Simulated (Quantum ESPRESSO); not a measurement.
# Li3BrO (Pm-3m) in Quantum ESPRESSO: reference runs

Reference runs on Li3BrO: the cell as given and a disturbed copy.

Everything below comes from runs of Quantum ESPRESSO 7.5. Logs are shortened: lines on timing, memory, paths and dates and some standing lists are left out, and cuts for length are marked.

## Step 1: The crystal as given

The structure is cubic, space group Pm-3m (No. 221). The conventional cell has a = 4.056 Å, b = 4.056 Å, c = 4.056 Å, α = 90.00°, β = 90.00°, γ = 90.00°. Around Br (site symmetry m-3m) lie 12 Li at 2.87 Å. O (site symmetry m-3m) is surrounded by 6 Li at 2.03 Å. Around Li (site symmetry 4/mmm) lie 2 O at 2.03 Å.

## Step 2: Single point, PBE

Contents of pw.in:

```
&CONTROL
  calculation = 'scf'
  prefix = 'pwscf'
  outdir = './tmp'
  pseudo_dir = './pseudo'
  tprnfor = .true.
  tstress = .true.
  disk_io = 'nowf'
/
&SYSTEM
  ibrav = 0
  nat = 5
  ntyp = 3
  ecutwfc = 55
  ecutrho = 440
  nbnd = 18
  occupations = 'smearing'
  smearing = 'fd'
  degauss = 0.00367493
/
&ELECTRONS
  conv_thr = 1d-09
  electron_maxstep = 120
  mixing_beta = 0.5
/
ATOMIC_SPECIES
Br    79.9040 br_pbe_v1.4.uspp.F.UPF
O     15.9990 O.pbe-n-kjpaw_psl.0.1.UPF
Li     6.9400 li_pbe_v1.4.uspp.F.UPF
CELL_PARAMETERS angstrom
   4.0560000000    0.0000000000    0.0000000000
   0.0000000000    4.0560000000    0.0000000000
   0.0000000000    0.0000000000    4.0560000000
ATOMIC_POSITIONS crystal
Br     0.5000000000    0.5000000000    0.5000000000
O      0.0000000000    0.0000000000    0.0000000000
Li     0.0000000000    0.0000000000    0.5000000000
Li     0.0000000000    0.5000000000    0.0000000000
Li     0.5000000000    0.0000000000    0.0000000000
K_POINTS automatic
7 7 7 0 0 0
```

Potentials or basis: SSSP 1.3 efficiency PBE.

On the command line:

```sh
$ OMP_NUM_THREADS=1 pw.x -in pw.in > pw.out
```

pw.out:

```text
This program is part of the open-source Quantum ESPRESSO suite
     for quantum simulation of materials; please cite
         "P. Giannozzi et al., J. Phys.:Condens. Matter 21 395502 (2009);
         "P. Giannozzi et al., J. Phys.:Condens. Matter 29 465901 (2017);
         "P. Giannozzi et al., J. Chem. Phys. 152 154105 (2020);
     in publications or presentations arising from this work. More details at

     file O.pbe-n-kjpaw_psl.0.1.UPF: wavefunction(s)  2P renormalized
     Message from routine setup:
     using ibrav=0 with symmetry is DISCOURAGED, use correct ibrav instead

     G-vector sticks info
     --------------------
     sticks:   dense  smooth     PW     G-vecs:    dense   smooth      PW
     Sum        2061    1033    293                70319    24837    3887

     Using Slab Decomposition

     bravais-lattice index     =            0
     lattice parameter (alat)  =       7.6647  a.u.
     unit-cell volume          =     450.2881 (a.u.)^3
     number of atoms/cell      =            5
     number of atomic types    =            3
     number of electrons       =        22.00
     number of Kohn-Sham states=           18
     kinetic-energy cutoff     =      55.0000  Ry
     charge density cutoff     =     440.0000  Ry
     scf convergence threshold =      1.0E-09
     mixing beta               =       0.5000
     number of iterations used =            8  plain     mixing
     Exchange-correlation=  SLA  PW   PBX  PBC
                           (   1   4   3   4   0   0   0)

     celldm(1)=   7.664729  celldm(2)=   0.000000  celldm(3)=   0.000000
     celldm(4)=   0.000000  celldm(5)=   0.000000  celldm(6)=   0.000000

     crystal axes: (cart. coord. in units of alat)
               a(1) = (   1.000000   0.000000   0.000000 )
               a(2) = (   0.000000   1.000000   0.000000 )
               a(3) = (   0.000000   0.000000   1.000000 )

     reciprocal axes: (cart. coord. in units 2 pi/alat)
               b(1) = (  1.000000  0.000000  0.000000 )
               b(2) = (  0.000000  1.000000  0.000000 )
               b(3) = (  0.000000  0.000000  1.000000 )

     PseudoPot. # 1 for Br read from file:
     br_pbe_v1.4.uspp.F.UPF
     Pseudo is Ultrasoft + core correction, Zval =  7.0
     Generated by new atomic code, or converted to UPF format
     Using radial grid of  879 points,  6 beta functions with:
                l(1) =   0
                l(2) =   0
                l(3) =   1
                l(4) =   1
                l(5) =   2
                l(6) =   2
     Q(r) pseudized with  8 coefficients,  rinner =    1.100   1.100   1.100
                                                       1.100   1.100

     PseudoPot. # 2 for O  read from file:
     O.pbe-n-kjpaw_psl.0.1.UPF
     Pseudo is Projector augmented-wave + core cor, Zval =  6.0
     Generated using "atomic" code by A. Dal Corso  v.5.0.99 svn rev. 10869
     Shape of augmentation charge: BESSEL
     Using radial grid of 1095 points,  4 beta functions with:
                l(1) =   0
                l(2) =   0
                l(3) =   1
                l(4) =   1
     Q(r) pseudized with 0 coefficients

     PseudoPot. # 3 for Li read from file:
     li_pbe_v1.4.uspp.F.UPF
     Pseudo is Ultrasoft, Zval =  3.0
     Generated by new atomic code, or converted to UPF format
     Using radial grid of  751 points,  5 beta functions with:
                l(1) =   0
                l(2) =   0
                l(3) =   0
                l(4) =   1
                l(5) =   1
     Q(r) pseudized with 10 coefficients,  rinner =    1.150   1.150   1.150

     atomic species   valence    mass     pseudopotential
     Br                7.00    79.90400     Br( 1.00)
     O                 6.00    15.99900     O ( 1.00)
     Li                3.00     6.94000     Li( 1.00)

     48 Sym. Ops., with inversion, found

   Cartesian axes

     site n.     atom                  positions (alat units)
         1        Br     tau(   1) = (   0.5000000   0.5000000   0.5000000  )
         2        O      tau(   2) = (   0.0000000   0.0000000   0.0000000  )
         3        Li     tau(   3) = (   0.0000000   0.0000000   0.5000000  )
         4        Li     tau(   4) = (   0.0000000   0.5000000   0.0000000  )
         5        Li     tau(   5) = (   0.5000000   0.0000000   0.0000000  )

     number of k points=    20  Fermi-Dirac smearing, width (Ry)=  0.0037
                       cart. coord. in units 2pi/alat
        k(    1) = (   0.0000000   0.0000000   0.0000000), wk =   0.0058309
        k(    2) = (   0.0000000   0.0000000   0.1428571), wk =   0.0349854
        k(    3) = (   0.0000000   0.0000000   0.2857143), wk =   0.0349854
        k(    4) = (   0.0000000   0.0000000   0.4285714), wk =   0.0349854
        k(    5) = (   0.0000000   0.1428571   0.1428571), wk =   0.0699708
        k(    6) = (   0.0000000   0.1428571   0.2857143), wk =   0.1399417
[... 12 lines left out ...]
        k(   19) = (   0.2857143   0.4285714   0.4285714), wk =   0.1399417
        k(   20) = (   0.4285714   0.4285714   0.4285714), wk =   0.0466472

     Dense  grid:    70319 G-vectors     FFT dimensions: (  54,  54,  54)

     Smooth grid:    24837 G-vectors     FFT dimensions: (  40,  40,  40)

     Initial potential from superposition of free atoms

     starting charge      20.6478, renormalised to      22.0000
     Starting wfcs are   23 randomized atomic wfcs

     Self-consistent Calculation

     iteration #  1     ecut=    55.00 Ry     beta= 0.50
     Davidson diagonalization with overlap
     ethr =  1.00E-02,  avg # of iterations =  3.5

     total energy              =    -132.30575689 Ry
     estimated scf accuracy    <       0.35578494 Ry

     iteration #  2     ecut=    55.00 Ry     beta= 0.50
     Davidson diagonalization with overlap
     ethr =  1.62E-03,  avg # of iterations =  2.0

     total energy              =    -132.37256400 Ry
     estimated scf accuracy    <       0.21725523 Ry

     iteration #  3     ecut=    55.00 Ry     beta= 0.50
     Davidson diagonalization with overlap
     ethr =  9.88E-04,  avg # of iterations =  2.0

     total energy              =    -132.40651342 Ry
     estimated scf accuracy    <       0.01479734 Ry

     iteration #  4     ecut=    55.00 Ry     beta= 0.50
     Davidson diagonalization with overlap
     ethr =  6.73E-05,  avg # of iterations =  3.5

     total energy              =    -132.40826271 Ry
     estimated scf accuracy    <       0.00035168 Ry

     iteration #  5     ecut=    55.00 Ry     beta= 0.50
     Davidson diagonalization with overlap
     c_bands:  1 eigenvalues not converged
     ethr =  1.60E-06,  avg # of iterations =  7.9

     total energy              =    -132.40850873 Ry
     estimated scf accuracy    <       0.00002337 Ry

     iteration #  6     ecut=    55.00 Ry     beta= 0.50
     Davidson diagonalization with overlap
     ethr =  1.06E-07,  avg # of iterations =  2.9

     total energy              =    -132.40851675 Ry
     estimated scf accuracy    <       0.00000127 Ry

     iteration #  7     ecut=    55.00 Ry     beta= 0.50
     Davidson diagonalization with overlap
     ethr =  5.77E-09,  avg # of iterations =  4.2

     total energy              =    -132.40851762 Ry
     estimated scf accuracy    <       0.00000004 Ry

     iteration #  8     ecut=    55.00 Ry     beta= 0.50
     Davidson diagonalization with overlap
     ethr =  1.72E-10,  avg # of iterations =  4.0

     total energy              =    -132.40851764 Ry
     estimated scf accuracy    <       0.00000003 Ry

     iteration #  9     ecut=    55.00 Ry     beta= 0.50
     Davidson diagonalization with overlap
     ethr =  1.29E-10,  avg # of iterations =  1.9

     total energy              =    -132.40851764 Ry
     estimated scf accuracy    <          1.7E-09 Ry

     iteration # 10     ecut=    55.00 Ry     beta= 0.50
     Davidson diagonalization with overlap
     ethr =  7.90E-12,  avg # of iterations =  3.3

     End of self-consistent calculation

          k = 0.0000 0.0000 0.0000 (  3071 PWs)   bands (ev):

   -40.7687 -40.7264 -40.7264 -11.8977 -11.0958   0.3578   0.3578   0.3578
     2.7623   2.7623   2.7623   7.2288   9.2834   9.2834  14.1645  14.1645
    14.1646  14.7927

          k = 0.0000 0.0000 0.1429 (  3074 PWs)   bands (ev):

   -40.7668 -40.7282 -40.7264 -11.8640 -11.1278   0.2308   0.4498   0.4498
     2.5767   2.6773   2.6773   7.6039   9.2034   9.7929  12.9052  12.9052
    13.9834  14.1558

          k = 0.0000 0.0000 0.2857 (  3098 PWs)   bands (ev):

   -40.7616 -40.7330 -40.7263 -11.7759 -11.2117  -0.0668   0.6964   0.6964
     2.3049   2.4414   2.4414   8.3045   9.0355  11.1355  11.8141  11.8141
    13.7999  13.8010

          k = 0.0000 0.0000 0.4286 (  3090 PWs)   bands (ev):

   -40.7556 -40.7388 -40.7262 -11.6802 -11.3034  -0.3078   0.9718   0.9718
     2.1695   2.1695   2.1700   8.8670   8.9111  11.2882  11.2882  11.9283
    13.5263  13.5263

          k = 0.0000 0.1429 0.1429 (  3071 PWs)   bands (ev):

   -40.7649 -40.7289 -40.7273 -11.8344 -11.1532   0.1237   0.4682   0.5372
     2.2807   2.6099   2.8228   7.8875   9.4430   9.9570  12.1824  12.5618
    13.0685  13.8509

          k = 0.0000 0.1429 0.2857 (  3105 PWs)   bands (ev):

   -40.7600 -40.7332 -40.7276 -11.7590 -11.2185  -0.1521   0.4994   0.7692
     2.1248   2.4182   2.7718   8.3129   9.4815  11.0716  11.3531  11.6199
    12.6668  13.7091

          k = 0.0000 0.1429 0.4286 (  3084 PWs)   bands (ev):

   -40.7541 -40.7387 -40.7276 -11.6829 -11.2860  -0.3932   0.5214   1.0214
     2.1935   2.2458   2.5609   8.5744   9.5314  10.5609  11.1082  12.3870
    12.4198  13.9217

          k = 0.0000 0.2857 0.2857 (  3089 PWs)   bands (ev):

   -40.7556 -40.7346 -40.7302 -11.7210 -11.2332  -0.3412   0.0580   0.9549
     2.3065   2.3432   2.9829   8.1080  10.2064  10.8294  11.1329  11.5500
    11.6445  14.0837
[... 43 lines left out ...]
          k = 0.1429 0.4286 0.4286 (  3122 PWs)   bands (ev):

   -40.7442 -40.7391 -40.7362 -11.7067 -11.1834  -0.6053  -0.5609   0.8458
     2.2986   2.9504   2.9883   8.3206   9.2046  10.4356  10.5683  12.6874
    12.9279  15.7825

          k = 0.2857 0.2857 0.2857 (  3115 PWs)   bands (ev):

   -40.7509 -40.7345 -40.7345 -11.7136 -11.1956  -0.0902  -0.0902  -0.0005
     2.5755   2.5755   2.7030   9.4791  10.0661  10.5433  10.5433  11.6092
    11.6092  15.6532

          k = 0.2857 0.2857 0.4286 (  3101 PWs)   bands (ev):

   -40.7465 -40.7386 -40.7344 -11.7127 -11.1702  -0.4814  -0.0687   0.0860
     2.3107   2.7249   2.8378   9.3791   9.7031  10.6644  11.1495  11.3764
    12.2990  15.4423

          k = 0.2857 0.4286 0.4286 (  3110 PWs)   bands (ev):

   -40.7429 -40.7390 -40.7373 -11.7255 -11.1272  -0.4514  -0.4413   0.1440
     2.3322   2.6674   2.7524   9.5914   9.9789  10.5811  10.9109  12.1702
    12.4782  14.6366

          k = 0.4286 0.4286 0.4286 (  3115 PWs)   bands (ev):

   -40.7410 -40.7389 -40.7389 -11.7405 -11.0808  -0.3406  -0.3063  -0.3063
     2.3933   2.3933   2.5266  10.2348  10.8684  10.8684  11.6876  11.9432
    11.9432  13.4480

     the Fermi energy is     5.4916 ev

!    total energy              =    -132.40851764 Ry
     estimated scf accuracy    <          3.3E-10 Ry
     smearing contrib. (-TS)   =      -0.00000000 Ry
     internal energy E=F+TS    =    -132.40851764 Ry

     The total energy is F=E-TS. E is the sum of the following terms:
     one-electron contribution =     -37.60943497 Ry
     hartree contribution      =      24.04130179 Ry
     xc contribution           =     -44.04836253 Ry
     ewald contribution        =     -65.28012840 Ry
     one-center paw contrib.   =      -9.51189354 Ry

     convergence has been achieved in  10 iterations

     Forces acting on atoms (cartesian axes, Ry/au):

     atom    1 type  1   force =     0.00000000    0.00000000    0.00000000
     atom    2 type  2   force =     0.00000000    0.00000000    0.00000000
     atom    3 type  3   force =     0.00000000    0.00000000    0.00000000
     atom    4 type  3   force =     0.00000000    0.00000000    0.00000000
     atom    5 type  3   force =     0.00000000    0.00000000    0.00000000

     Total force =     0.000000     Total SCF correction =     0.000000

     Computing stress (Cartesian axis) and pressure

          total   stress  (Ry/bohr**3)                   (kbar)     P=      -23.24
  -0.00015798   0.00000000   0.00000000          -23.24        0.00        0.00
   0.00000000  -0.00015798   0.00000000            0.00      -23.24        0.00
   0.00000000   0.00000000  -0.00015798            0.00        0.00      -23.24

=------------------------------------------------------------------------------=
   JOB DONE.
=------------------------------------------------------------------------------=
```

It took 32 s on 1 thread of Arm Neoverse V1, shared host; peak memory 0.29 GiB.

Results:

| Property | Result |
| --- | --- |
| Free energy | -1801.5097 eV |
| Pressure | -2.3 GPa |
| Band gap on the k mesh | 4.10 eV, indirect (least direct gap 4.47 eV) |

Levels at points of the mesh, in eV from the valence-band top:
| k point | band 7 | band 8 | band 9 | band 10 | band 11 | band 12 | band 13 | band 14 | band 15 | band 16 |
| --- | --- | --- | --- | --- | --- | --- | --- | --- | --- | --- |
| (0.00, 0.00, 0.00) | -2.77 | -2.77 | -0.36 | -0.36 | -0.36 | 4.10 | 6.16 | 6.16 | 11.04 | 11.04 |

Caveat: an odd mesh through Γ misses points on the zone boundary, where band edges often lie.

## Step 3: Single point, PBE (atoms moved at random, drawn with an rms of 0.05 Å)

Changes to pw.in since step 2:

```diff
@@ -34,7 +34,7 @@
 ATOMIC_POSITIONS crystal
-Br     0.5000000000    0.5000000000    0.5000000000
-O      0.0000000000    0.0000000000    0.0000000000
-Li     0.0000000000    0.0000000000    0.5000000000
-Li     0.0000000000    0.5000000000    0.0000000000
-Li     0.5000000000    0.0000000000    0.0000000000
+Br     0.5073040000    0.4998550000    0.4920170000
+O      0.0048790000   -0.0121500000   -0.0118890000
+Li    -0.0129290000    0.0054890000    0.5043870000
+Li     0.0036690000    0.4945390000   -0.0020610000
+Li     0.5051870000   -0.0023280000   -0.0005860000
 K_POINTS automatic
```

Potentials or basis: SSSP 1.3 efficiency PBE.

On the command line:

```sh
$ OMP_NUM_THREADS=1 pw.x -in pw.in > pw.out
```

Wall time 2.7 min (1 thread of Arm Neoverse V1, shared host); peak memory 0.42 GiB.

The run converged. Its results:

* Free energy: -1801.4928 eV
* Pressure: -2.2 GPa
* Largest force: 0.309 eV/Å
* Band gap on the k mesh: 4.10 eV, indirect (least direct gap 4.45 eV)

Forces on the atoms (eV/Å):
```
Br  -0.021 -0.093 -0.022
O   -0.058  0.234  0.193
Li   0.124 -0.104 -0.124
Li   0.024  0.022 -0.019
Li  -0.069 -0.058 -0.028
```

Stress tensor (GPa, compression positive):
```
-2.31  0.03  0.00
 0.03 -2.31 -0.01
 0.00 -0.01 -2.09
```

Levels at points of the mesh, in eV from the valence-band top:
| k point | band 7 | band 8 | band 9 | band 10 | band 11 | band 12 | band 13 | band 14 | band 15 | band 16 |
| --- | --- | --- | --- | --- | --- | --- | --- | --- | --- | --- |
| (0.00, 0.00, 0.00) | -2.77 | -2.77 | -0.37 | -0.36 | -0.36 | 4.10 | 6.14 | 6.15 | 10.96 | 10.97 |

Caveat: an odd mesh through Γ misses points on the zone boundary, where band edges often lie.
